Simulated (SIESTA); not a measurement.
ZnCdO2:

```
Cd Zn O
1.0
     3.44643    0.00000    0.00000
    -1.72322    2.98470    0.00000
     0.00000    0.00000    5.70527
Cd Zn O
1 1 2
Direct
  0.66667 0.33333 0.49044
  0.00000 0.00000 0.99694
  0.00000 0.00000 0.65063
  0.66667 0.33333 0.09799
```

The cell comes from a database or a generator and needn't be the stable form of this composition.

* Program: SIESTA 5.4.2
* Task: single point
* Functional: PBEsol
* Potentials or basis: PseudoDojo 0.4 standard (PBEsol files)
* Basis: DZP (energy shift 0.003 Ry; two zetas on semicore shells)
* Grid cutoff: 800 Ry
* Energy shift: 0.003 Ry
* k mesh: 9 × 9 × 5
* Occupations: fermi-dirac, width 0.05 eV
* Spin: no spin polarisation

On this cell: pressure -5.8 GPa; largest force 0.115 eV/Å; band gap on the k mesh none (metal or under the smearing width).

The same run follows on a disturbed copy (atoms moved at random, drawn with an rms of 0.05 Å):

```
Cd Zn O
1.0
     3.44643    0.00000    0.00000
    -1.72322    2.98470    0.00000
     0.00000    0.00000    5.70527
Cd Zn O
1 1 2
Cartesian
  1.6993 1.0142 2.7793
  -0.0202 -0.0259 5.7118
  0.0147 -0.0344 3.6805
  1.6807 0.9967 0.5920
```

Task: What changes?

Result: The energy (extrapolated to zero smearing) moves by +10.7 meV/atom; pressure -5.4 GPa; largest force 0.676 eV/Å; band gap on the k mesh none (metal or under the smearing width).

Forces on the atoms (eV/Å):
```
Cd   0.210 -0.373  0.422
Zn  -0.050  0.101 -0.518
O   -0.255  0.403  0.479
O    0.096 -0.131 -0.381
```

Stress tensor (GPa, compression positive):
```
-6.44  0.98 -0.29
 0.98 -3.70  0.75
-0.29  0.75 -6.06
```

Caveats: short orbitals over semicore shells can move pressures by several GPa; the valence orbitals were made in a potential fitted to the semicore shell under them, which widens gaps by tenths of an eV or more; the basis of atomic orbitals isn't converged, which shifts pressures, moduli and gaps.

Of two timed runs behind this (PBEsol single point; inputs of 4 atoms), the shorter needed 52 s of wall time and the longer 53 s, on one thread of Arm Neoverse V1. Launch command of the longer: `siesta ZnCdO2.fdf > ZnCdO2.out 2>&1`. The hosts were shared with other jobs, which can slow a run.
